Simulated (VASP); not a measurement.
# HfO2 (Fm-3m) in VASP: further runs

The runs below take HfO2 through single point, with PBE.

Everything below comes from runs of VASP 6.6.1. Logs are shortened: lines on timing, memory, paths and dates and some standing lists are left out, and cuts for length are marked.

## Step 1: Starting point

It takes space group Fm-3m (No. 225, cubic). The conventional cell has a = 5.115 Å, b = 5.115 Å, c = 5.115 Å, α = 90.00°, β = 90.00°, γ = 90.00°. Around Hf (site symmetry m-3m) lie 8 O at 2.21 Å. Around O (site symmetry -43m) lie 4 Hf at 2.21 Å.

Measurements of this composition are mostly on another form, of space group No. 14.

## Step 2: Single point, PBE

Input file INCAR:

```
ADDGRID  = False        
ALGO     = Normal         # electronic algorithm
EDIFF    = 1E-7           # SCF threshold, eV
ENCUT    = 350            # plane-wave cutoff, eV
GGA      = PE             # functional
ISIF     = 2              # what is computed and relaxed
ISMEAR   = 0              # smearing method
LASPH    = True           # aspherical terms in the spheres
LCHARG   = False          # write CHGCAR
LREAL    = False          # projectors in reciprocal space
LWAVE    = False          # write WAVECAR
NELM     = 100            # most SCF steps
PREC     = Accurate       # precision mode
SIGMA    = 0.05           # smearing width, eV
```

Input file KPOINTS:

```
k-points
0
Gamma
  5 5 5
```

Input file POSCAR:

```
HfO2
1.0
    0.0000000000      2.5575000000      2.5575000000
    2.5575000000      0.0000000000      2.5575000000
    2.5575000000      2.5575000000      0.0000000000
Hf O
1 2
Direct
    0.0043290000      0.0365390000     -0.0536760000
    0.7378460000      0.7681010000      0.7539370000
    0.2618940000      0.2143190000      0.2323620000
```

Potentials or basis: VASP PAW PBE potentials, release 64 (Hf_pv, O).

Launch:

```bash
$ cat potpaw_PBE.64/Hf_pv/POTCAR potpaw_PBE.64/O/POTCAR > POTCAR
$ mpirun -np 1 vasp_std > vasp.out
```

OUTCAR:

```text
EDIFF = 1E-7
   ENCUT = 350
   GGA = PE
   ISIF = 2
   ISMEAR = 0
   LASPH = True
   LREAL = False
   NELM = 100
   PREC = Accurate

 Found     63 irreducible k-points:

 Following reciprocal coordinates:
            Coordinates               Weight
  0.000000  0.000000  0.000000      1.000000
  0.200000  0.000000  0.000000      2.000000
  0.000000  0.200000  0.000000      2.000000
  0.000000  0.000000  0.200000      2.000000
  0.200000  0.200000  0.200000      2.000000
  0.400000  0.000000  0.000000      2.000000
   k-points           NKPTS =     63   k-points in BZ     NKDIM =     63   number of bands    NBANDS=     15
   number of dos      NEDOS =    301   number of ions     NIONS =      3
   total plane-waves  NPLWV =  13824
   dimension x,y,z NGX =    24 NGY =   24 NGZ =   24
   dimension x,y,z NGXF=    48 NGYF=   48 NGZF=   48
   ions per type =               1   2
   NGX,Y,Z   is equivalent  to a cutoff of  11.03, 11.03, 11.03 a.u.
   NGXF,Y,Z  is equivalent  to a cutoff of  22.06, 22.06, 22.06 a.u.
 SYSTEM =  unknown system
   PREC   = accura    normal or accurate (medium, high low for compatibility)
   ISTART =      0    job   : 0-new  1-cont  2-samecut
   ICHARG =      2    charge: 1-file 2-atom 10-const
   ISPIN  =      1    spin polarized calculation?
   LNONCOLLINEAR =      F non collinear calculations
   LSORBIT =      F    spin-orbit coupling
   LASPH  =      T    aspherical Exc in radial PAW
   ENCUT  =  350.0 eV  25.72 Ry    5.07 a.u.   5.52  5.52  5.52*2*pi/ulx,y,z
   NELM   =    100;   NELMIN=  2; NELMDL= -5     # of ELM steps
   EDIFF  = 0.1E-06   stopping-criterion for ELM
   LREAL  =      F    real-space projection
   EDIFFG = 0.1E-05   stopping-criterion for IOM
   NSW    =      0    number of steps for IOM
   IBRION =     -1    ionic relax: 0-MD 1-quasi-New 2-CG
   NFREE  =      0    steps in history (QN), initial steepest desc. (CG)
   ISIF   =      2    stress and relaxation
   ISYM   =      2    0-nonsym 1-usesym 2-fastsym
   POTIM  = 0.5000    time-step for ionic-motion
   TEBEG  =    0.0;   TEEND  =   0.0 temperature during run
   PSTRESS=    0.0 pullay stress
   NELECT =      22.0000    total number of electrons
   NUPDOWN=      -1.0000    fix difference up-down
   EMIN   =  10.00;   EMAX   =-10.00  energy-range for DOS
   EFERMI =   0.00;   METHOD = LEGACY
   ISMEAR =     0;   SIGMA  =   0.05  broadening in eV -4-tet -1-fermi 0-gaus
   EFERMI_NEDOS =   21; number of points for ismear=-14 and -15
   IALGO  =     38    algorithm
   IMIX   =      4    mixing-type and parameters
     AMIX     =   0.40;   BMIX     =  1.00
     AMIX_MAG =   1.60;   BMIX_MAG =  1.00
  volume/ion in A,a.u.               =      11.15        75.26
  Fermi-wavevector in a.u.,A,eV,Ry     =   1.423607  2.690227 27.574337  2.026657
  Thomas-Fermi vector in A             =   2.544186
   LORBIT       =      0    0 simple, 1 ext, 2 COOP (PROOUT), +10 PAW based schemes
   GGA     = PE    functional components
   LHFCALC =     F    Hartree Fock is set to
   AEXX    =    0.0000 exact exchange contribution
   IVDW    =     0    specifies the selected vdW correction
   LEPSILON=     F    determine dielectric tensor
   LRPA    =     F    only Hartree local field effects (RPA)
 non-spin polarized calculation
 Gauss-broadening in eV      SIGMA  =   0.05
  energy-cutoff  :      350.00
  volume of cell :       33.46
 maximum number of plane-waves:       531
 NGX is ok and might be reduce to    24
   NGX = 11   NGY = 11   NGZ = 11

 number of electron      22.0000001 magnetization

 Free energy of the ion-electron system (eV)
  ---------------------------------------------------
  ext. energy  EPLUGINS =         0.00000000
  ---------------------------------------------------
  free energy    TOTEN  =       -30.11415383 eV

  energy without entropy =      -30.11415383  energy(sigma->0) =      -30.11415383

 E-fermi :   4.3801     XC(G=0): -11.6854

 val. band max:        4.0634283399   @ k =   0.2000  -0.4000  -0.4000
 cond. band min:       7.9492254267   @ k =   0.0000   0.0000   0.0000
 fundamental gap:      3.8857970869
 Fermi energy:         4.3800747292

 k-point     1 :       0.0000    0.0000    0.0000
  band No.  band energies     occupation
      1     -25.7497      2.00000
      2     -25.6998      2.00000
      3     -25.6712      2.00000
      4     -14.6133      2.00000
      5     -11.7318      2.00000
      6      -1.3615      2.00000
      7      -1.2198      2.00000
      8      -0.8132      2.00000
      9       3.1611      2.00000
     10       3.1864      2.00000
     11       3.4953      2.00000
     12       7.9492      0.00000
     13       8.3137      0.00000
     14       9.4656      0.00000
     15      13.3913      0.00000

 k-point     2 :       0.2000    0.0000    0.0000
  band No.  band energies     occupation
      1     -25.8364      2.00000
      2     -25.7634      2.00000
      3     -25.7020      2.00000
      4     -14.1152      2.00000
      5     -12.0700      2.00000
      6      -0.8789      2.00000
      7      -0.8085      2.00000
      8      -0.0155      2.00000
      9       2.2311      2.00000
     10       2.7669      2.00000
     11       2.8396      2.00000
     12       8.3973      0.00000
     13       8.8212      0.00000
     14      10.4589      0.00000
     15      12.6705      0.00000

 k-point     3 :       0.0000    0.2000    0.0000
  band No.  band energies     occupation
      1     -25.8702      2.00000
      2     -25.7207      2.00000
      3     -25.6873      2.00000
      4     -14.2286      2.00000
      5     -11.9915      2.00000
      6      -1.0300      2.00000
      7      -1.0151      2.00000
      8      -0.0265      2.00000
      9       2.4394      2.00000
     10       2.7684      2.00000
     11       3.0333      2.00000
     12       8.4564      0.00000
     13       8.5773      0.00000
     14      10.9482      0.00000
     15      12.1696      0.00000

 k-point     4 :       0.0000    0.0000    0.2000
  band No.  band energies     occupation
      1     -25.8612      2.00000
      2     -25.7381      2.00000
      3     -25.6889      2.00000
      4     -14.1788      2.00000
      5     -12.0279      2.00000
      6      -0.9723      2.00000
      7      -0.8908      2.00000
      8      -0.0579      2.00000
      9       2.4578      2.00000
     10       2.7096      2.00000
     11       2.8984      2.00000
     12       8.5293      0.00000
     13       8.5696      0.00000
     14      10.6874      0.00000
     15      12.5546      0.00000

 k-point     5 :       0.2000    0.2000    0.2000
  band No.  band energies     occupation
      1     -25.8353      2.00000
      2     -25.7634      2.00000
      3     -25.7124      2.00000
      4     -14.0780      2.00000
      5     -12.0841      2.00000
      6      -0.8640      2.00000
      7      -0.7272      2.00000
      8       0.0187      2.00000
      9       2.1511      2.00000
     10       2.7015      2.00000
     11       2.8076      2.00000
     12       8.5022      0.00000
     13       8.8332      0.00000
     14      10.3210      0.00000
     15      12.6912      0.00000

 k-point     6 :       0.4000    0.0000    0.0000
  band No.  band energies     occupation
      1     -26.0585      2.00000
      2     -25.7901      2.00000
      3     -25.7307      2.00000
      4     -13.3506      2.00000
      5     -12.4642      2.00000
      6      -0.3214      2.00000
      7       0.0175      2.00000
      8       1.0359      2.00000
      9       1.3211      2.00000
     10       1.9673      2.00000
     11       2.3367      2.00000
     12       8.5090      0.00000
     13       8.9452      0.00000
     14      10.5150      0.00000
     15      12.7180      0.00000

 [... further k-points ...]

------------------------ aborting loop because EDIFF is reached ----------------------------------------

  FORCE on cell =-STRESS in cart. coord.  units (eV):
  Direction    XX          YY          ZZ          XY          YZ          ZX
  --------------------------------------------------------------------------------------
  -------------------------------------------------------------------------------------
  Total       -3.7736747     -4.4971768     -4.3705385      0.4569951      0.6560935     -0.0855726
  in kB     -180.7166316   -215.3642525   -209.2997029     21.8849331     31.4195113     -4.0979659
  external PRESSURE =    -201.7935290 kB  Pullay stress =       0.0000000 kB

 VOLUME and BASIS-vectors are now :
 -----------------------------------------------------------------------------
  energy-cutoff  :      350.00
  volume of cell :       33.46
      direct lattice vectors                 reciprocal lattice vectors
     0.000000000  2.557500000  2.557500000    -0.195503421  0.195503421  0.195503421
     2.557500000  0.000000000  2.557500000     0.195503421 -0.195503421  0.195503421
     2.557500000  2.557500000  0.000000000     0.195503421  0.195503421 -0.195503421

 POSITION                                       TOTAL-FORCE (eV/Angst)
 -----------------------------------------------------------------------------------
      2.51367      2.43130      0.10452         0.156148      0.092452     -0.239414
      3.89261      3.81524      3.85146        -1.580901     -0.100360     -0.519178
      1.14239      1.26406      1.21791         1.424753      0.007908      0.758592
 -----------------------------------------------------------------------------------
    total drift:                                0.000379      0.000294     -0.000282

  FREE ENERGIE OF THE ION-ELECTRON SYSTEM (eV)
  ---------------------------------------------------
  free  energy   TOTEN  =       -30.1141538257 eV

  energy  without entropy=      -30.1141538257  energy(sigma->0) =      -30.11415383
```

Run time: 32 s. Hardware: 1 thread of AMD EPYC 7R43 (Zen 3), shared host; peak memory 0.11 GiB.

The run converged, but a check on its numbers failed (symmetry, net force, bounds or a known fault of this set-up), so they aren't taken as properties of the crystal.

Caveat: the k mesh is coarse (spacing up to 0.43 Å⁻¹), so the values aren't converged; the cutoff lies under the usual one of these potentials, so the numbers hold a large basis-set error; spin-orbit coupling is left out, which moves the levels of the heavy elements; an odd mesh through Γ misses points on the zone boundary, where band edges often lie.

## Step 3: Single point, PBE

INCAR, as its differences from that of step 2:

```diff
@@ -3,3 +3,3 @@
 EDIFF    = 1E-7           # SCF threshold, eV
-ENCUT    = 350            # plane-wave cutoff, eV
+ENCUT    = 600            # plane-wave cutoff, eV
 GGA      = PE             # functional
```

Input file KPOINTS:

```
k-points
0
Gamma
  4 4 4
```

Input file POSCAR:

```
HfO2
1.0
    0.0000000000      2.5575000000      2.5575000000
    2.5575000000      0.0000000000      2.5575000000
    2.5575000000      2.5575000000      0.0000000000
Hf O
1 2
Direct
    0.0000000000      0.0000000000      0.0000000000
    0.7500000000      0.7500000000      0.7500000000
    0.2500000000      0.2500000000      0.2500000000
```

Potentials or basis: VASP PAW PBE potentials, release 64 (Hf_pv, O).

Launch:

```bash
$ cat potpaw_PBE.64/Hf_pv/POTCAR potpaw_PBE.64/O/POTCAR > POTCAR
$ mpirun -np 1 vasp_std > vasp.out
```

Run time: 14 s. Hardware: 1 thread of AMD EPYC 7R43 (Zen 3), shared host; peak memory 0.13 GiB.

The run converged, but some of its settings lie outside the range that counts as converged, so its numbers aren't taken as properties of the crystal.

What came out:

| Item | Value |
| --- | --- |
| Free energy | -30.2379 eV |
| Pressure | -6.2 GPa |
| Band gap on the k mesh | 3.73 eV, direct |

Caveat: the k mesh is coarse (spacing up to 0.53 Å⁻¹), so the values aren't converged; spin-orbit coupling is left out, which moves the levels of the heavy elements.

(Continued in part 2 of 3.)
